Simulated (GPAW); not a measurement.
The system is Cu.

```
CELL_PARAMETERS angstrom
-1.45399 1.46431 1.37398
1.44871 -1.46799 1.37231
1.42515 1.43915 -1.37783
ATOMIC_POSITIONS crystal
Cu 0.00000 0.00000 0.00000
```

This isn't the form of Cu at room conditions, which is fcc.

The cell isn't the ideal one: cell sheared at random, sigma 0.01, atoms nudged by 0.01 Å.

```yaml
Program: GPAW 26.7.0
Task: relaxation of cell and atoms
Functional: PBEsol
Dispersion: D3(BJ)+ATM
Potentials_or_basis: PAW data sets generated in the run's folder for this functional
Cutoff: 600 eV
Basis: pw
k_mesh: 8 × 8 × 8
Occupations: fermi-dirac, width 0.05 eV
Spin: no spin polarisation
```

At the start: pressure -4.6 GPa; volume 11.46 Å³/atom.

How do energy, volume and symmetry change on relaxing?

Over 20 steps the energy falls by 46.5 meV/atom and the volume is 11.15 Å³/atom (-2.7 %); space group Fm-3m (No. 225, to 0.05 Å).

The path:
```tsv
step	energy change (eV)	largest force (eV/Å)	pressure (GPa)	volume (Å³)
1	0.0000	0.0000	-4.59	11.46
2	-0.0037	0.0000	-2.33	11.30
3	-0.0052	0.0000	0.47	11.12
4	-0.0054	0.0000	0.53	11.11
5	-0.0104	0.0000	1.56	11.09
6	-0.0111	0.0000	0.05	11.14
7	-0.0142	0.0000	0.04	11.15
8	-0.0191	0.0000	0.24	11.16
9	-0.0224	0.0000	0.02	11.16
10	-0.0301	0.0000	0.17	11.14
11	-0.0355	0.0000	0.11	11.14
12	-0.0364	0.0000	0.00	11.15
13	0.0578	0.0000	2.11	11.26
14	-0.0406	0.0000	-0.61	11.18
15	-0.0429	0.0000	-0.70	11.18
16	-0.0435	0.0000	-0.15	11.15
17	-0.0448	0.0000	0.09	11.13
18	-0.0456	0.0000	-0.27	11.16
19	-0.0465	0.0000	-0.07	11.15
20	-0.0465	0.0000	-0.06	11.15
```

Final structure:
```
Cu
1.0
    -1.23931    1.78603    1.25367
     1.23927   -1.78580    1.25096
     1.27108    1.75882   -1.25142
Cu
1
Direct
  0.00000 0.00000 0.00000
```

Caveat: the k mesh is coarse (spacing up to 0.40 Å⁻¹), so the values aren't converged; with this Cu data set, volumes or pressures lay over 1.5 % or 2 GPa off other programs in two to four cells of ten; the real-space grid changes only in steps as the cell moves; pairwise dispersion overbinds metals, which lowers pressure and volume.

The GPAW run behind this took 6.3 min (wall time) on one thread of Arm Neoverse V2. The host was shared with other jobs, which can slow a run.
